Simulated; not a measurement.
O-17 NMR of the central transition in ZnH2O2

Cell: a computed structure from the Materials Project (it need not be an observed phase), atoms as given.

```cif
data_ZnH2O2
_symmetry_space_group_name_H-M 'P2_12_12_1'
_symmetry_Int_Tables_number 19
_cell_length_a 4.8734
_cell_length_b 5.1919
_cell_length_c 8.1078
_cell_angle_alpha 90.000
_cell_angle_beta 90.000
_cell_angle_gamma 90.000
loop_
_atom_site_label
_atom_site_type_symbol
_atom_site_symmetry_multiplicity
_atom_site_Wyckoff_symbol
_atom_site_fract_x
_atom_site_fract_y
_atom_site_fract_z
Zn Zn 4 a 0.9346 0.1499 0.8742
H5 H 4 a 0.6392 0.8571 0.7137
H9 H 4 a 0.8056 0.4347 0.3868
O13 O 4 a 0.8685 0.6097 0.4170
O17 O 4 a 0.8097 0.8288 0.7783
```

One atom of each set is listed.

All values are calculated (DFT, r2SCAN, plane waves and PAW, scalar-relativistic, 500 eV cutoff, Γ-centred 5×5×3 k-points, Fermi–Dirac smearing 0.02 eV), not measured.

O-17 has I = 5/2 and Q = -25.58 mb (Pyykkö 2018); at 18.8 T its Larmor frequency is ν₀ = 108.6 MHz. Only the quadrupole interaction is simulated: positions count from each site's isotropic chemical shift, and J coupling is left out, as are shift anisotropy and dipolar coupling, which fast spinning averages.

Question: Give C_Q, η, the quadrupolar product P_Q = |C_Q|(1 + η²/3)^½, the second-order isotropic shift and the breadth of the pattern (fast magic-angle spinning) for each O site.

Answer: 

| site | first shell | C_Q (MHz) | η | P_Q (MHz) | δ_QIS (ppm) | breadth (kHz) |
| --- | --- | --- | --- | --- | --- | --- |
| O13 | 1 H at 0.99 Å, 2 Zn at 1.96 Å; also 1 H at 1.70 Å | -5.17 | 0.78 | 5.67 | -16.4 | 4.04 |
| O17 | 1 H at 0.99 Å, 2 Zn at 1.94–1.99 Å; also 1 H at 1.72 Å | -4.86 | 0.79 | 5.34 | -14.5 | 3.58 |

δ_QIS = −(ν_Q²/30ν₀²)[I(I+1) − 3/4](1 + η²/3) × 10⁶ ppm with ν_Q = 3|C_Q|/[2I(2I−1)]; it falls as 1/B₀² in ppm, and the breadth as 1/B₀ in kHz.

The run behind this (20 atoms in its input) took 25 s on one thread of AMD EPYC 9R45 (Zen 5). Launch command: `dft run input.yaml --threads 1 --pin off --max-ram 2560MiB --backend cpu --events-out ev --progress --plain --runs-dir out`. The host was shared, and the program was a development build.
